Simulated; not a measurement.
# One structure, 3 elements: AlN, AlP, AlAs

Plane-wave DFT with scalar-relativistic PAW potentials, cutoff 500 eV, Γ-centred meshes chosen by cell and gap, Gaussian smearing with energies taken to zero width. Every cell was relaxed (cell and atoms) in a run of its own, within the symmetry of its start. Functional: r2SCAN.

All members share space group P6_3/mmc and the same sites; only the element on one set of sites changes (N, P, As). Members needn't be the stable form of their composition. Energies over the elements, where given, are against the elements' standard states in the same functional (H₂, N₂, O₂ and halogens uncorrected, Hg as a solid). The first member:

Space group P6_3/mmc (No. 194). a = 3.292 Å, b = 3.292 Å, c = 4.137 Å, α = 90.00°, β = 90.00°, γ = 120.00°
| atom | site | symmetry | x | y | z |
| --- | --- | --- | --- | --- | --- |
| Al | 2c | -6m2 | 0.3333 | 0.6667 | 0.2500 |
| N | 2d | -6m2 | 0.3333 | 0.6667 | 0.7500 |

```csv
compound,V (Å³/atom),a (Å),c (Å),gap on mesh (eV),energy over elements (eV/atom)
AlN,9.71,3.292,4.137,4.03,-1.518
AlAs,21.98,4.209,5.731,0.00,-0.296
```

Predict the member with P.

V (Å³/atom) 19.62, a (Å) 4.049, c (Å) 5.527, gap on mesh (eV) 0.00, energy over elements (eV/atom) -0.425. Interpolating linearly in period between N and As would give 15.85 Å³/atom (19.2 % too small), with -0.907 eV/atom over the elements. Over the whole series the volume grows at each step down the group; a gap opens only for N (gaps under about 0.1 eV aren't resolved; a zero can be real, or an error of the semilocal functional, which closes small gaps); binding against the elements weakens. Less electronegative, larger anions gain less from charge transfer and lattice energy, in line with the weaker binding.

Cost: 7 timed runs behind this took 4.1 s to 3.3 min of wall time each (median 40 s), on one thread of Intel Xeon at 2.5 GHz (Skylake/Cascade Lake) or virtual AMD Turin (Zen 5), where recorded. Launch command of the longest: `dft run input.yaml --threads 1 --pin off --max-ram 2560MiB --backend cpu --events-out ev --progress --plain --runs-dir out`. Some hosts were shared, and the program was a development build.
